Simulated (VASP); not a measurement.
## TiAu: single point with LDA

TiAu:

```
CELL_PARAMETERS angstrom
3.23463 0.00000 0.00000
0.00000 3.23463 0.00000
0.00000 0.00000 3.23463
ATOMIC_POSITIONS crystal
Ti 0.50000 0.50000 0.50000
Au 0.00000 0.00000 0.00000
```

Measurements of this composition are mostly on another form, of space group No. 51.

The cell isn't the ideal one: functional lda, volume scaled by 0.96.

```
Program                : VASP 6.6.1
Task                   : single point
Functional             : LDA
Potentials or basis    : VASP PAW LDA potentials, release 64 (Ti_sv, Au)
Cutoff                 : 520 eV
k mesh                 : 10 × 10 × 10
Occupations            : fermi-dirac, width 0.03 eV
Spin                   : collinear spin, typed start
Starting moments       : [1.0, 0.0] μB
Dipole correction      : no
Further INCAR settings : ALGO = Fast; EDIFF = 1e-06; NBANDS = 22
```

```yaml
Pressure: -6.4 GPa
Band_gap_on_the_k_mesh: none (metal or under the smearing width)
Net_moment: 0.20 μB per cell
Site_moments: Ti +0.14; Au +0.02 μB
Valence_electrons_inside_the_program's_atomic_spheres: Ti 10.15; Au 9.82
```

Levels at points of the mesh, in eV from the Fermi level:
Spin up:
```csv
k point,band 8,band 9,band 10,band 11,band 12,band 13,band 14,band 15,band 16,band 17
"(0.00, 0.00, 0.00)",-4.42,-4.42,-4.42,0.22,0.22,1.94,1.94,1.94,6.78,6.78
"(0.50, 0.00, 0.00)",-4.81,-4.11,-3.91,-2.39,-0.89,0.19,0.19,1.38,2.56,13.07
"(0.50, 0.50, 0.00)",-5.26,-3.35,-2.09,-0.28,-0.28,0.65,1.93,1.93,2.09,5.07
"(0.50, 0.50, 0.50)",-3.30,-3.30,-1.98,-1.98,-1.98,2.15,2.15,2.40,7.64,7.64
```
Spin down:
| k point | band 10 | band 11 | band 12 | band 13 | band 14 | band 15 |
| --- | --- | --- | --- | --- | --- | --- |
| (0.00, 0.00, 0.00) | -4.40 | 0.35 | 0.35 | 2.03 | 2.03 | 2.03 |
| (0.50, 0.00, 0.00) | -3.85 | -2.38 | -0.74 | 0.28 | 0.28 | 1.48 |
| (0.50, 0.50, 0.00) | -2.06 | -0.24 | -0.24 | 0.79 | 2.02 | 2.02 |
| (0.50, 0.50, 0.50) | -1.91 | -1.91 | -1.91 | 2.31 | 2.31 | 2.41 |

Run time: 45 s on 1 thread of Intel(R) Xeon(R) Platinum 8259CL CPU @ 2.50GHz (Skylake/Cascade Lake), on a shared host, peak memory 0.18 GiB.

Spin-orbit coupling is left out, which matters for the levels of Au.
